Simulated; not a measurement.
**InS: the band gap up the ladder of functionals**

One table from this session's results is given with a row withheld; the runs are named, their logs left out.

Code: an electronic-structure code. PAW datasets, plane waves. No spin polarisation and no zero-point or thermal motion.

## The structure to begin with

The cell was relaxed beforehand with r2SCAN.

The symmetry is Pnnm (No. 58, orthorhombic); a = 4.698 Å, b = 10.671 Å, c = 3.964 Å in the conventional setting, 24.84 Å³ an atom. Near In stand 3 S at 2.53–2.56 Å and 1 In at 2.80 Å; near S stand 3 In at 2.53–2.56 Å.

As a file:

```cif
data_structure
_symmetry_space_group_name_H-M 'Pnnm'
_symmetry_Int_Tables_number 58
_cell_length_a 4.6977
_cell_length_b 10.6715
_cell_length_c 3.9644
_cell_angle_alpha 90.000
_cell_angle_beta 90.000
_cell_angle_gamma 90.000
_cell_volume 198.74
loop_
_atom_site_label
_atom_site_type_symbol
_atom_site_symmetry_multiplicity
_atom_site_Wyckoff_symbol
_atom_site_fract_x
_atom_site_fract_y
_atom_site_fract_z
_atom_site_occupancy
In1 In 4 g 0.12363 0.11937 0.00000 1
S1 S 4 g 0.95804 0.34449 0.00000 1
```

The first run:

Input file input.yaml:

```yaml
crystal:
  lattice:
    - [4.6976811439, 0.0, 0.0]
    - [0.0, 10.6714533647, 0.0]
    - [0.0, 0.0, 3.9643787871]
  atoms:
    - { symbol: In, position: [0.1236337446, 0.1193726583, 0.0] }
    - { symbol: In, position: [0.8763662554, 0.8806273417, 0.0] }
    - { symbol: In, position: [0.6236337446, 0.3806273417, 0.5] }
    - { symbol: In, position: [0.3763662554, 0.6193726583, 0.5] }
    - { symbol: S, position: [0.9580416251, 0.3444854235, 0.0] }
    - { symbol: S, position: [0.0419583749, 0.6555145765, 0.0] }
    - { symbol: S, position: [0.4580416251, 0.1555145765, 0.5] }
    - { symbol: S, position: [0.5419583749, 0.8444854235, 0.5] }
kpoints:
  mp_grid: { grid: [6, 4, 6] }
  band_path:
    path:
      - [[0.0, 0.0, 0.0], [0.5, -9.022582387889e-34, 1.316714774796e-33], [0.5, 0.5, 1.35917197946e-33], [8.19429763282e-51, 0.5, 4.245720466312e-35], [0.0, 0.0, 0.0], [-1.78935979013e-49, 4.405789798083e-50, 0.5], [0.5, -9.022582387889e-34, 0.5], [0.5, 0.5, 0.5], [-2.878342101382e-49, 0.5, 0.5], [-1.78935979013e-49, 4.405789798083e-50, 0.5]]
      - [[0.5, -9.022582387889e-34, 1.316714774796e-33], [0.5, -9.022582387889e-34, 0.5]]
      - [[8.19429763282e-51, 0.5, 4.245720466312e-35], [-2.878342101382e-49, 0.5, 0.5]]
      - [[0.5, 0.5, 1.35917197946e-33], [0.5, 0.5, 0.5]]
    npoints: 10
hamiltonian:
  xc: pbe
scf:
  occupations: { method: fermi_dirac, width: 0.02 }
  n_extra_bands: 6
output:
  forces: true
  stress: true
  eigenvalues: true
```

Started as:

```sh
$ dft run input.yaml --threads 2 --pin off --max-ram 29491MiB --backend cpu --events-out ev --progress --plain --runs-dir out
```

Among the steps run: PBE band path; r2SCAN; Single point with HSE06; PBE+SOC; PBE0 at the same geometry.

One of the session's tables, all rows but one given; the rest of the session is left out.

```
  level  gap (eV)
    PBE         ?
 r2SCAN      1.78
  HSE06      2.19
PBE+SOC      1.41
   PBE0      2.80
```

**Question.** Estimate the row for PBE.

As computed: gap (eV): 1.42. In the column «gap (eV)» it lies between PBE+SOC (1.41) and r2SCAN (1.78).

Meshes: PBE 6×4×6, r2SCAN 6×4×6, HSE06 4×2×4, PBE+SOC 6×4×6, PBE0 4×2×4

The gap runs from 1.41 eV (PBE+SOC) to 2.80 eV (PBE0). PBE reaches 65 % of the HSE06 value, and r2SCAN 81 %. PBE0 lies 0.61 eV above HSE06, which differs from it by screening the long-range exchange.

To keep in mind: Warnings in the runs' records: stress exchange threshold loose, stress scf threshold loose.

Cost: 5 timed runs behind this (inputs of 8 atoms) took 15 to 67 s of wall time each (median 21 s), on 2 threads of AMD EPYC 7R13 (Zen 3), plus one NVIDIA H100 GPU for 3 of the runs. Among them: PBE band structure, 19 s on 2 threads; r2SCAN single point, 21 s on 2 threads; PBE0 single point, 54 s on one NVIDIA H100 GPU, with 2 threads; HSE06 single point, 67 s on one NVIDIA H100 GPU, with 2 threads. This isn't a like-for-like benchmark. The hosts were shared, so the times are rough. The program was a development build.
